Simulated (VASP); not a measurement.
Here is a VASP 6.6.1 calculation.

INCAR

```
SYSTEM = ScAl
ALGO     = Normal         ! electronic algorithm
EDIFF    = 1E-6           ! SCF threshold, eV
ENCUT    = 520            ! plane-wave cutoff, eV
GGA      = PE             ! functional
ISIF     = 2              ! what is computed and relaxed
ISMEAR   = 0              ! smearing method
LASPH    = .True.         ! aspherical terms in the spheres
LCHARG   = .False.        ! write CHGCAR
LREAL    = .False.        ! projectors in reciprocal space
LWAVE    = .False.        ! write WAVECAR
NBANDS   = 14             ! bands
NELM     = 60             ! most SCF steps
PREC     = Accurate       ! precision mode
SIGMA    = 0.1            ! smearing width, eV
```

The input KPOINTS:

```
k-points
0
Gamma
  6 6 6
  0 0 0
```

File POSCAR:

```
ScAl
1.0
    3.3703489300      0.0000000000      0.0000000000
    0.0000000000      3.3703489300      0.0000000000
    0.0000000000      0.0000000000      3.3703489300
Sc Al
1 1
Direct
    0.5000000000      0.5000000000      0.5000000000
    0.0000000000      0.0000000000      0.0000000000
```

Potentials or basis: VASP PAW PBE potentials, release 64 (Sc_sv, Al).

Command:

```console
$ cat potpaw_PBE.64/Sc_sv/POTCAR potpaw_PBE.64/Al/POTCAR > POTCAR
$ mpirun -np 1 vasp_std > vasp.out
```

**Question.** What does it give for the pressure?

**Answer.** 0.7 GPa.

**Question.** Predict the band gap on the k mesh.

**Answer.** None (metal or under the smearing width).

The PBE single point behind this (2 atoms in its input) took 7.6 s on one MPI rank of Intel Xeon Platinum 8488C (Sapphire Rapids). The host was shared, so the time is rough.
